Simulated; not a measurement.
A plane-wave DFT run (scalar-relativistic PAW potentials unless the input names others): input and command.

```yaml
crystal:
  lattice:
    - [4.5505080809, 0.0, 0.0]
    - [0.0, 4.5505080809, 0.0]
    - [0.0, 0.0, 2.9237072347]
  atoms:
    - { symbol: ti, position: [0.0, 0.0, 0.0] }
    - { symbol: Ti, position: [0.5, 0.5, 0.5] }
    - { symbol: O, position: [0.3046314522, 0.3046314522, 0.0] }
    - { symbol: O, position: [0.1953685478, 0.8046314522, 0.5] }
    - { symbol: O, position: [0.6953685478, 0.6953685478, 0.0] }
    - { symbol: O, position: [0.8046314522, 0.1953685478, 0.5] }
basis:
  ecutwfc: 500
kpoints:
  mp_grid: { grid: [6, 6, 10] }
hamiltonian:
  xc: r2scan
scf:
  occupations: { method: gaussian, width: 0.02 }
  max_iter: 75
output:
  forces: true
  eigenvalues: true
  stress: true
relax:
  adjacent_minimum: "off"
  f_tol: 0.01
  max_steps: 30
  cell: { stress_tol: 0.1, fix: [volume] }
```

```bash
dft run input.yaml --threads 2 --pin off --max-ram 5120MiB --backend cpu --events-out ev --progress --plain --runs-dir out
```

What is wrong with this input?

The program refuses it, because of an unknown element (crystal.atoms[0].symbol: "Ti" → "ti"). With the sound run's settings it is accepted.

Abridged log:
```
Error: YAML parse error: error: line 7 column 17: `ti` is not an element symbol (H … Og, case-exact)
 --> <input>:7:17
  |
5 |     - [0.0, 0.0, 2.9237072347]
6 |   atoms:
7 |     - { symbol: ti, position: [0.0, 0.0, 0.0] }
  |                 ^ `ti` is not an element symbol (H … Og, case-exact)
8 |     - { symbol: Ti, position: [0.5, 0.5, 0.5] }
9 |     - { symbol: O, position: [0.3046314522, 0.3046314522, 0.0] }
  |
```